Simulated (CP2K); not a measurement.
Runs of CP2K 2026.2 on TlCl. The structure is cubic, space group Pm-3m (No. 221). The conventional cell has a = 3.834 Å, b = 3.834 Å, c = 3.834 Å, α = 90.00°, β = 90.00°, γ = 90.00°. Tl (site symmetry m-3m) is surrounded by 8 Cl at 3.32 Å. Cl (site symmetry m-3m) has 8 Tl at 3.32 Å as nearest neighbours. 

| level | potentials or basis | spin | smearing | EPS_DEFAULT | k points reduced by the point group | NGRIDS | points a segment of the path (NPOINTS) | bands added on the path | pressure (GPa) |
| --- | --- | --- | --- | --- | --- | --- | --- | --- | --- |
| PBE | POTENTIAL_UZH Tl GTH-PBE-q13, Cl GTH-PBE-q7; TZVP-MOLOPT-PBE-GTH basis | off | fermi-dirac 0.0259 eV | 1.0E-9 | yes | 4 | 10 | 2 | 1.5 |
| PBE | GTH_SOC_POTENTIALS Tl GTH-PBE-q13, Cl GTH-PBE-q7; TZVP-MOLOPT-PBE-GTH basis | SOC, no magnetisation | fermi-dirac 0.01 eV | 1.0E-10 | - | 4 | 6 | 4 | 1.5 |
| PBEsol | POTENTIAL_UZH Tl GTH-PBE-q13, Cl GTH-PBE-q7; TZVP-MOLOPT-PBE-GTH basis | off | fermi-dirac 0.01 eV | 1.0E-9 | yes | 5 | 6 | 6 | -1.1 |
| r2SCAN | POTENTIAL_UZH Tl GTH-SCAN-q13, Cl GTH-SCAN-q7; TZVP-MOLOPT-SCAN-GTH basis | off | fermi-dirac 0.05 eV | 1.0E-9 | yes | 5 | 10 | 2 | 0.0 |
| LDA | GTH_POTENTIALS Tl GTH-PADE-q13, Cl GTH-PADE-q7; TZVP-MOLOPT-PBE-GTH basis | off | fermi-dirac 0.01 eV | 1.0E-10 | yes | 5 | 8 | 2 | (a) |

Alike in all rows: task band structure; cell as given; k mesh 7 × 7 × 7.

Task: Fill in the values left out.

Result: (a) -3.0.

Caveats: the basis of atomic orbitals isn't converged, which shifts pressures, moduli and gaps; the potentials were made for another functional, which shifts forces and pressure (some runs).

Wall time of the runs with 2 atoms in the input: PBE band structure, 17 s; PBEsol band structure, 17 s; LDA band structure, 19 s; r2SCAN band structure, 28 s; PBE band structure with spin-orbit coupling, 37 s. They ran on 2 threads of Arm Neoverse V2. Launch command: `OMP_NUM_THREADS=2 cp2k.psmp -i tlcl_bands.inp -o tlcl_bands.out`. Each time covers all that its run computed. The hosts were shared with other jobs.
